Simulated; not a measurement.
# Straining HfRu

All numbers below come from DFT PBEsol, scalar-relativistic, plane waves, PAW. Run with 420 eV cutoff, 16×16×16 k-mesh, Gaussian smearing of 0.10 eV, no spin polarisation.

The relaxed crystal:

```
Hf Ru
1.0
     3.20877    0.00000    0.00000
     0.00000    3.20877    0.00000
     0.00000    0.00000    3.20877
Hf Ru
1 1
Direct
  0.00000 0.00000 0.00000
  0.50000 0.50000 0.50000
```

Deformation: uniaxial strain along c, with the lengths of a and b and the atoms relaxed and the angles held, all within the symmetry that the strain leaves. Energies are extrapolated to zero smearing.

Spin–orbit coupling is left out, which can shift energies with elements as heavy as these.

| strain (%) | ΔE (meV/atom) | a (Å) | b (Å) | c (Å) |
| --- | --- | --- | --- | --- |
| -3.0 | 16.8 | 3.231 | 3.231 | 3.112 |
| -2.0 | 7.3 | 3.223 | 3.223 | 3.145 |
| -1.0 | 1.8 | 3.216 | 3.216 | 3.177 |
| +0.0 | 0.0 | 3.209 | 3.209 | 3.209 |
| +1.0 | 1.7 | 3.201 | 3.201 | 3.241 |
| +2.0 | 6.8 | 3.194 | 3.194 | 3.273 |
| +3.0 | 14.8 | 3.186 | 3.186 | 3.305 |

(1) What stiffness (1/V) d²E/dε² at zero strain does a cubic fit over all points give?

(2) How does the free axis a answer a small strain?

Results:

(1) A cubic fit gives (1/V) d²E/dε² = 341 GPa at zero strain (Young's modulus along this axis, angles held).

(2) Between the innermost points its strain is -0.23 times the applied one.

Wall-clock times with 2 atoms in the input, where recorded: PBEsol single point, 7.7 s on one thread of Arm Neoverse V1; PBEsol cell relaxation (6 runs), 26 to 28 s each on one thread of AMD EPYC 9R45 (Zen 5). Launch command: `dft run input.yaml --threads 1 --pin off --max-ram 2560MiB --backend cpu --events-out ev --progress --plain --runs-dir out`. This isn't a like-for-like benchmark. The hosts were shared, so the times are rough. The program was a development build.
